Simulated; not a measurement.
# ZrN (Fm-3m): a series of runs, part 2 of 2

## 3. Relaxation of cell and atoms, PBEsol+D3(BJ)

input.yaml reads:

```yaml
crystal:
  lattice:
    - [0.0, 2.3, 2.3]
    - [2.3, 0.0, 2.3]
    - [2.3, 2.3, 0.0]
  atoms:
    - { symbol: Zr, position: [0.5, 0.5, 0.5] }
    - { symbol: "N", position: [0.0, 0.0, 0.0] }
hamiltonian:
  xc: pbesol
  pseudopotentials: { kind: paw }
  dispersion: d3bj
kpoints:
  mp_grid: { grid: [10, 10, 10] }
scf:
  occupations: { method: fermi_dirac, width: 0.05 }
output:
  forces: true
  stress: true
relax:
  f_tol: 0.01
  max_steps: 40
  cell: { stress_tol: 0.05 }
```

Potentials or basis: built-in PAW.

Launch:

```console
dft run input.yaml --threads 2 --pin off --max-ram 5632MiB --backend cpu --events-out ev --progress --plain --runs-dir out
```

Wall time 4.9 s (2 threads of Arm Neoverse V1, shared host); peak memory 0.3 GiB.

Results (log left out):

| Property | Result |
| --- | --- |
| Free energy | -4511.8371 eV |
| Relaxed volume | 11.54 Å³/atom |
| Relaxed cell | a = 3.196 Å, b = 3.196 Å, c = 3.196 Å, α = 60.00°, β = 60.00°, γ = 60.00° |
| Space group after relaxing (to 0.05 Å) | Fm-3m (No. 225) |
| Energy gained by relaxing | 27.6 meV/atom |
| Ionic steps | 8 |
| Pressure after relaxing | 0.0 GPa |

The path:
```
step  energy change (eV)  largest force (eV/Å)  volume (Å³)
   1              0.0000                0.0000        24.33
   2             -0.0302                0.0000        22.24
   3             -0.0572                0.0000        23.16
   4             -0.0576                0.0000        23.09
   5             -0.0576                0.0000        23.09
   6             -0.0553                0.0000        23.09
   7             -0.0553                0.0000        23.08
   8             -0.0553                0.0000        23.08
```

Final structure:
```yaml
crystal:
  lattice:
    - [0.00000, 2.25963, 2.25963]
    - [2.25963, 0.00000, 2.25963]
    - [2.25963, 2.25963, 0.00000]
  atoms:
    - { symbol: Zr, position: [0.50000, 0.50000, 0.50000] }
    - { symbol: N, position: [0.00000, 0.00000, 0.00000] }
```

Caveat: the plane-wave basis is chosen anew once the cell has moved, so the energies of steps on either side of that aren't comparable; the pressure holds a Pulay correction of +0.4 GPa for the finite cutoff; the PAW data sets come from PBE, with cores solved anew for the run's functional, which leaves a small shift of forces and pressure.

## 4. Relaxation of cell and atoms, PBEsol+D4

input.yaml, as its differences from that of step 3:

```diff
@@ -11,3 +11,3 @@
   pseudopotentials: { kind: paw }
-  dispersion: d3bj
+  dispersion: d4
 kpoints:
```

Launch:

```console
dft run input.yaml --threads 2 --pin off --max-ram 5632MiB --backend cpu --events-out ev --progress --plain --runs-dir out
```

Run time: 5.8 s. Hardware: 2 threads of Arm Neoverse V1, shared host; peak memory 0.3 GiB.

Results (log left out):

- Free energy: -4511.3096 eV
- Relaxed volume: 11.67 Å³/atom
- Relaxed cell: a = 3.208 Å, b = 3.208 Å, c = 3.208 Å, α = 60.00°, β = 60.00°, γ = 60.00°
- Space group after relaxing (to 0.05 Å): Fm-3m (No. 225)
- Energy gained by relaxing: 16.5 meV/atom
- Ionic steps: 7
- Pressure after relaxing: 0.0 GPa

The path:
```tsv
step	energy change (eV)	largest force (eV/Å)	volume (Å³)
1	0.0000	0.0000	24.33
2	-0.0201	0.0000	22.71
3	-0.0347	0.0000	23.40
4	-0.0349	0.0000	23.36
5	-0.0330	0.0000	23.36
6	-0.0330	0.0000	23.35
7	-0.0330	0.0000	23.35
```

Final structure:
```
CELL_PARAMETERS angstrom
0.00000 2.26855 2.26855
2.26855 0.00000 2.26855
2.26855 2.26855 0.00000
ATOMIC_POSITIONS crystal
Zr 0.50000 0.50000 0.50000
N 0.00000 0.00000 0.00000
```

Caveat: the plane-wave basis is chosen anew once the cell has moved, so the energies of steps on either side of that aren't comparable; the pressure holds a Pulay correction of +0.4 GPa for the finite cutoff; the PAW data sets come from PBE, with cores solved anew for the run's functional, which leaves a small shift of forces and pressure.

## 5. Relaxation of cell and atoms, RPBE+D3(BJ)

input.yaml, as its differences from that of step 4:

```diff
@@ -9,5 +9,5 @@
 hamiltonian:
-  xc: pbesol
+  xc: rpbe
   pseudopotentials: { kind: paw }
-  dispersion: d4
+  dispersion: d3bj
 kpoints:
```

Potentials or basis: built-in PAW.

Launch:

```console
dft run input.yaml --threads 2 --pin off --max-ram 5632MiB --backend cpu --events-out ev --progress --plain --runs-dir out
```

Log:

```text
Warning: RAYON_NUM_THREADS=2 ignored (pool sized by the plan → 2); use --threads N
Engine: dft, aarch64-unknown-linux-gnu
Pseudopotentials: kind: paw
Pseudopotential: Zr, paw, valence charge 12, recommended cutoff 420 eV (normal), Zr.paw
Pseudopotential: N, paw, valence charge 5, recommended cutoff 420 eV (normal), N.paw
Functional definition: RPBE
  parameter kappa = 0.804
  parameter beta = 0.06672455060314922
  exchange = rpbe_x(kappa = kappa, mu = beta*pi^2/3)
  correlation = pbe_c(beta = beta)
Crystal: 2 atoms, lattice volume = 24.334 Å³
Basis set: ecut = 420 eV, 531 PW (Γ), exchange–correlation on 48×48×48 points (8 copies of the dense FFT grid, shifted against one another)
Bands: 13, of which v1, the nominal top of the filled ones, is band 9 counted from 1 (8 counted from 0)
Symmetry: 48 space group operations
Space group: Fm-3m (ITA 225), of the structure as read, at distance tolerance 2.9e-5 Å
k-points: 47 of 1000
Non-local potential: Zr, projectors of the file, l = 0: 3, l = 1: 2, l = 2: 2, l = 3: 2
Non-local potential: N, projectors of the file, l = 0: 2, l = 1: 2, l = 2: 1
PAW form: soft (Blöchl's): semilocal exchange-correlation on the pseudo side does not see the compensation charge
PAW frozen core: Zr, regenerated for the run's functional, and the local potential with it (the file was generated under x = pbe(κ = 0.804, μ = 0.2195149727645171), c = pbe(β = 0.06672455060314922))
PAW frozen core: N, regenerated for the run's functional, and the local potential with it (the file was generated under x = pbe(κ = 0.804, μ = 0.2195149727645171), c = pbe(β = 0.06672455060314922))
PAW one-centre angular grid: Zr, 590 points (default); XC on 64 Gauss nodes
PAW one-centre angular grid: N, 110 points (default); XC on 64 Gauss nodes
Initial density: superposition of atomic densities (neutral atoms: chi_scale 0, normalization atom), corrected by the library's trained network
Initial wavefunctions: pseudopotential atomic-orbital guess
Functional: x = rpbe, c = pbe(β = 0.06672455060314922)
[... 109 lines left out ...]
SCF converged after 7 iterations
Free energy (F): -4584.813551 eV
Harris-Foulkes:  -4584.813551 eV  (|F-HF|=9.09e-13)
Internal energy: -4584.807906 eV  (E = F + TS)
E sigma→0 (E₀):  -4584.810729 eV
Entropy (-TS):   -0.005645 eV (-2.823 meV/atom)
Fermi energy:    20.160211 eV
--- Per-component energies (eV) ---
  E_band       = 14.470763
  E_kinetic    = 477.232536
  E_local      = -552.513938  (includes V_loc(G=0)·N_el)
  E_nonlocal   = 122.100872
  E_hartree    = 170.007309
  E_xc         = -227.412559
  E_vxc        = -274.560587  (∫ρ·V_xc dr)
  E_paw        = -3088.844945  (= ΣΔE_a)
  E_vpaw       = -97.802856  (= ΣTr[D̂ρ^β])
  E_aug_tail   = 0.000119  (compensation charges beyond the density's cutoff)
  E_ewald      = -1479.580492
  E_disp       = -5.700890  (pairwise vdW)
  E_core_change = -0.095918  (= ΣΔE_core)
  E_smearing   = -0.005645  (= −TS)
  E_closure    = 0.000000  (closes the sum)
  Σ components = -4584.813551   (vs F -4584.813551, Δ=0.00e0)
--- Forces (eV/Å), atoms counted from 1 ---
  atom   1  Zr     0.00000000    -0.00000000     0.00000000
  atom   2  N     -0.00000000     0.00000000     0.00000000
  max |Σ_I F_I| component: 2.53e-29 eV/Å
--- Stress (GPa, compression-positive) ---
       -0.000752      -0.000000      -0.000000
       -0.000000      -0.000752      -0.000000
       -0.000000      -0.000000      -0.000752
  P = ⅓ Tr σ = -0.0008 GPa (-0.008 kbar)
--- Relaxed structure (6 steps of the walk, 6 accepted, 2 SCFs on fresh bases) ---
  F+E_penalty+E_count = -4584.81355144 eV   max|allowed force component| = 1.364e-29 eV/Å   (the final SCF, on the basis selected at the relaxed cell)
  cell:  # Å, volume = 21.3950 Å³
    - [-2.4839938660365963e-34, 2.2034045759232352, 2.2034045759232352]
    - [2.2034045759232352, -7.795919210330253e-33, 2.2034045759232352]
    - [2.2034045759232352, 2.2034045759232352, -3.866113529959528e-33]
  atoms:
    - { symbol: Zr, position: [0.5, 0.5, 0.5] }
    - { symbol: N, position: [-4.884604931412327e-35, 2.442302465704125e-35, 5.582405635896318e-35] }
```

Run time: 5.3 s. Hardware: 2 threads of Arm Neoverse V1, shared host; peak memory 0.3 GiB.

What came out:

```
Free energy                            : -4584.8136 eV
Relaxed volume                         : 10.70 Å³/atom
Relaxed cell                           : a = 3.116 Å, b = 3.116 Å, c = 3.116 Å, α = 60.00°, β = 60.00°, γ = 60.00°
Space group after relaxing (to 0.05 Å) : Fm-3m (No. 225)
Energy gained by relaxing              : 176.6 meV/atom
Ionic steps                            : 8
Pressure after relaxing                : 0.0 GPa
```

Step by step:
```tsv
step	energy change (eV)	largest force (eV/Å)	volume (Å³)
1	0.0000	0.0000	24.33
2	-0.3463	0.0000	20.95
3	-0.3560	0.0000	21.51
4	-0.3567	0.0000	21.41
5	-0.3567	0.0000	21.41
6	-0.3531	0.0000	21.41
7	-0.3532	0.0000	21.40
8	-0.3532	0.0000	21.40
```

Final structure:
```
Zr N
1.0
     0.00000    2.20340    2.20340
     2.20340    0.00000    2.20340
     2.20340    2.20340    0.00000
Zr N
1 1
Direct
  0.50000 0.50000 0.50000
  0.00000 0.00000 0.00000
```

Caveat: the plane-wave basis is chosen anew once the cell has moved, so the energies of steps on either side of that aren't comparable; the pressure holds a Pulay correction of +0.4 GPa for the finite cutoff; the volume moved by -12 % from the deposited cell, more than functionals usually miss; the PAW data sets come from PBE, with cores solved anew for the run's functional, which leaves a small shift of forces and pressure.

## 6. The runs side by side

| level | pressure (GPa) | relaxed volume (Å³/atom) |
| --- | --- | --- |
| PBE+D4 | 0.0 | 11.91 |
| PBEsol+D3(BJ) | 0.0 | 11.54 |
| PBEsol+D4 | 0.0 | 11.67 |
| RPBE+D3(BJ) | 0.0 | 10.70 |

Alike in all rows: task relaxation of cell and atoms; potentials or basis built-in PAW; no spin polarisation; cell relaxed; k mesh 10 × 10 × 10; cutoff (eV) 420; smearing fermi-dirac 0.05 eV.

Caveats: the plane-wave basis is chosen anew once the cell has moved, so the energies of steps on either side of that aren't comparable; the PAW data sets come from PBE, with cores solved anew for the run's functional, which leaves a small shift of forces and pressure (some runs); the volume moved by -12 % from the deposited cell, more than functionals usually miss (some runs).

Total energies depend on the potentials used, so only differences within one code and one set of settings carry meaning.
